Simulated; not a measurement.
# Ga: the effect of functional

The system is Ga.

```
Ga
1.0
     2.26150   -3.83050    0.00000
     2.26150    3.83050    0.00000
     0.00000    0.00000    4.52400
Ga
4
Direct
  0.34510 0.65490 0.41900
  0.15490 0.84510 0.91900
  0.65490 0.34510 0.58100
  0.84510 0.15490 0.08100
```

Alike in all runs:

```yaml
Program: an electronic-structure code
Task: band structure
Potentials_or_basis: all-electron LAPW, scalar-relativistic
Basis_error_allowed: 0.002 eV/atom
k_mesh: 7 × 7 × 6
Occupations: fermi-dirac, width 0.05 eV
Spin: no spin polarisation
```

```csv
functional,cutoff,pressure (GPa),largest force (eV/Å)
PBEsol,287 eV (chosen from the basis error),-1.5,0.12
LDA,288 eV (chosen from the basis error),?,?
r2SCAN,287 eV (chosen from the basis error),-1.3,0.14
```

Problem. What does the run with functional LDA give?

Solution. Pressure -3.6 GPa; largest force 0.14 eV/Å.

Runs at the PBE level aren't shown here.

Wall time of the runs with 4 atoms in the input: LDA band structure, 39 s; PBEsol band structure, 39 s; r2SCAN band structure, 46 s. They ran on 2 threads of Arm Neoverse V1. This isn't a like-for-like benchmark. The hosts were shared, so the times are rough. The program was a development build.
